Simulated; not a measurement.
## ZnPt: one input, then a changed one

The cell is COD entry 1522602, as deposited and not checked against the literature; nothing was relaxed. The listed cell was then made from it by scaling, straining or moving an atom.

First run: DFT, r2SCAN, PAW with the program's default frozen-core files, scalar-relativistic.

Command: `dft run input.yaml --threads 1 --pin off --max-ram 2048MiB --backend cpu --events-out ev --progress --plain --runs-dir out` The run took 13 s on 1 thread of Arm Neoverse V1, on a shared host, peak memory 0.46 GiB.

```yaml
crystal:
  lattice:
    - [2.9016885325, 0.0, 0.0]
    - [0.0, 2.9016885325, 0.0]
    - [0.0, 0.0, 3.5561895074]
  atoms:
    - { symbol: Zn, position: [0.5, 0.5, 0.5] }
    - { symbol: Pt, position: [0.0, 0.0, 0.0] }
kpoints:
  mp_grid: { grid: [11, 11, 9] }
scf:
  occupations: { method: fermi_dirac, width: 0.05 }
hamiltonian:
  xc: r2scan
  pseudopotentials: { kind: paw }
output:
  forces: true
  stress: true
  eigenvalues: true
  efg: { contact_densities: true }
```

Result: converged; pressure -9.59 GPa; no gap on the k mesh; 8 SCF iterations.

No spin–orbit coupling, which matters for the heavy atoms here.

A second input differs as follows:

```diff
@@ -11,4 +11,5 @@
 scf:
   occupations: { method: fermi_dirac, width: 0.05 }
+  max_iter: 50
 hamiltonian:
   xc: r2scan
@@ -19,3 +20,5 @@
   eigenvalues: true
   efg: { contact_densities: true }
+magnetization:
+  spin_polarized: [1, 2]
```

Problem. What is wrong with it, and what does the program do?

Solution. The fault is a value of the wrong type. The run refused before any iteration. The log ends:
```
  --> <input>:23:19
   |
21 |   efg: { contact_densities: true }
22 | magnetization:
23 |   spin_polarized: [1, 2]
   |                   ^ expected string scalar
```
